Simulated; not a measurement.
# Notes on NaNbS2

```yaml
crystal:
  lattice:
    - [1.70583, 2.95458, 0.00000]
    - [-1.70583, 2.95458, 0.00000]
    - [0.00000, 0.00000, 14.71696]
  atoms:
    - { symbol: S, position: [0.33330, 0.33340, 0.14200] }
    - { symbol: S, position: [0.66660, 0.66670, 0.64200] }
    - { symbol: S, position: [0.33330, 0.33340, 0.35800] }
    - { symbol: S, position: [0.66670, 0.66670, 0.85800] }
    - { symbol: Nb, position: [0.00000, 0.00000, 0.25000] }
    - { symbol: Nb, position: [0.00000, 0.00000, 0.75000] }
    - { symbol: Na, position: [0.00000, 0.00000, 0.00000] }
    - { symbol: Na, position: [0.00000, 0.00000, 0.50000] }
```

Single point with PBE, no spin polarisation. Cutoff 420 eV, PAW datasets, 11×11×3 Γ-centred k mesh, fermi-dirac filling (width 0.1 eV).

Q: Is the cell too large or too small?

A: The pressure is -2.2 GPa (compression positive), so with the atoms held at these fractions the cell would first shrink. The principal stresses -5.0, -0.8, -0.8 GPa differ, so its shape would change too.

Q: What is the character of the valence top and the conduction bottom?

A: Within 0.7 eV of the edges, the states project mainly on Nb d (79 %) and S p (14 %) below the gap and on Nb d (51 %), Na s (22 %) and S p (14 %) above it.

Q: What do density and ELF say about some of the short contacts?

A: S–Nb at 2.53 Å: least valence density 0.45 e/Å³ and ELF 0.29 there. S–Na at 2.87 Å: least valence density 0.09 e/Å³ and ELF 0.03 there, a closed-shell (ionic or weak) contact. These are pseudo-fields; inside the PAW spheres they differ from the all-electron ones.

Q: Which atom feels the largest force, and which way?

A: The largest is on S1 (and as large on other atoms): 0.28 eV/Å, components (0.00, 0.00, 0.28). It makes 51° with the line to a nearest neighbour, Nb5 at 2.53 Å.

Q: Is there a gap, and of what kind?

A: The gap is 0.62 eV, indirect (the least direct gap found is 1.26 eV).

Origin: a database entry at a rescaled volume.

Cost: the run behind this (8 atoms in its input) took 66 s of wall time on one thread (processor not recorded). The program was a development build.
